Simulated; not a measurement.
# Ti3Sn: properties at the relaxed cell

An exercise on one series of results from a longer session: the logs are not shown, and one member is left open.

Method: DFT PBE, scalar-relativistic, plane waves, PAW.

1 further run of the same task is left out (set aside as unsound or not needed).

## The system as given

The structure is hexagonal, space group P6_3/mmc (No. 194). The conventional cell has a = 5.916 Å, b = 5.916 Å, c = 4.761 Å, α = 90.00°, β = 90.00°, γ = 120.00°. Around Ti (site symmetry mm2) lie 8 Ti at 2.91 to 3.01 Å and 4 Sn at 2.95 to 2.96 Å. Around Sn (site symmetry -6m2) lie 12 Ti at 2.95 to 2.96 Å.

Coordinates:

```cif
data_structure
_symmetry_space_group_name_H-M 'P 1'
_symmetry_Int_Tables_number 1
_cell_length_a 5.9163
_cell_length_b 5.9163
_cell_length_c 4.7608
_cell_angle_alpha 90.000
_cell_angle_beta 90.000
_cell_angle_gamma 120.000
_cell_volume 144.32
loop_
_atom_site_label
_atom_site_type_symbol
_atom_site_fract_x
_atom_site_fract_y
_atom_site_fract_z
_atom_site_occupancy
Ti1 Ti 0.16394 0.32788 0.75000 1
Ti2 Ti 0.67212 0.83606 0.75000 1
Ti3 Ti 0.16394 0.83606 0.75000 1
Ti4 Ti 0.83606 0.67212 0.25000 1
Ti5 Ti 0.32788 0.16394 0.25000 1
Ti6 Ti 0.83606 0.16394 0.25000 1
Sn1 Sn 0.66667 0.33333 0.75000 1
Sn2 Sn 0.33333 0.66667 0.25000 1
```

It goes back to an entry of the Materials Project.

It is the result of an earlier relaxation at this level (volume 18.04 Å³/atom; gap on the mesh: none (metal)).

Set-up of the first run:

Contents of input.yaml:

```yaml
crystal:
  lattice:
    - [5.9163221725, 0.0, 0.0]
    - [-2.9581610863, 5.1236852984, 0.0]
    - [0.0, 0.0, 4.7607824687]
  atoms:
    - { symbol: Ti, position: [0.1639416847, 0.3278833694, 0.75] }
    - { symbol: Ti, position: [0.6721166306, 0.8360583153, 0.75] }
    - { symbol: Ti, position: [0.1639416847, 0.8360583153, 0.75] }
    - { symbol: Ti, position: [0.8360583153, 0.6721166306, 0.25] }
    - { symbol: Ti, position: [0.3278833694, 0.1639416847, 0.25] }
    - { symbol: Ti, position: [0.8360583153, 0.1639416847, 0.25] }
    - { symbol: Sn, position: [0.6666666667, 0.3333333333, 0.75] }
    - { symbol: Sn, position: [0.3333333333, 0.6666666667, 0.25] }
basis:
  ecutwfc: 420
kpoints:
  mp_grid: { grid: [9, 9, 8] }
hamiltonian:
  xc: pbesol
scf:
  occupations: { method: gaussian, width: 0.1 }
output:
  forces: true
  stress: true
  eigenvalues: true
relax:
  adjacent_minimum: "off"
  f_tol: 0.005
  max_steps: 50
  cell: { stress_tol: 0.05 }
```

Command:

```
$ dft run input.yaml --threads 2 --pin off --max-ram 5120MiB --backend cpu --events-out ev --progress --plain --runs-dir out
```

Steps of the session up to this table: Relaxing with PBEsol; The cell under PBE+D3(BJ); Relaxing with LDA; Relaxing with r2SCAN.

One table of the session follows, with a row left open; its other results are not shown here.

It belongs to the step «One structure, several functionals». 

```
functional  a (Å)  b (Å)  c (Å)  volume (Å³/atom)
       PBE  5.916  5.916  4.761             18.04
    PBEsol  5.839  5.839  4.701             17.35
PBE+D3(BJ)      ?      ?      ?                 ?
       LDA  5.775  5.775  4.654             16.80
    r2SCAN  5.889  5.889  4.749             17.83
```

Q: Estimate the row for PBE+D3(BJ) from the others.

**Answer.** a (Å): 5.823; b (Å): 5.823; c (Å): 4.692; volume (Å³/atom): 17.22. In the column «a (Å)» it lies between LDA (5.775) and PBEsol (5.839).

Wall time of the runs with 8 atoms in the input, where recorded: PBE cell relaxation, 2.5 min; PBEsol cell relaxation, 3 min; PBE+D3(BJ) cell relaxation, 3.3 min; LDA cell relaxation, 3.3 min; r2SCAN cell relaxation, 5.7 min. They ran on 2 threads of AMD EPYC (Zen 3). The times give a sense of scale, and aren't a controlled comparison. The hosts were shared, so the times are rough. The program was a development build.
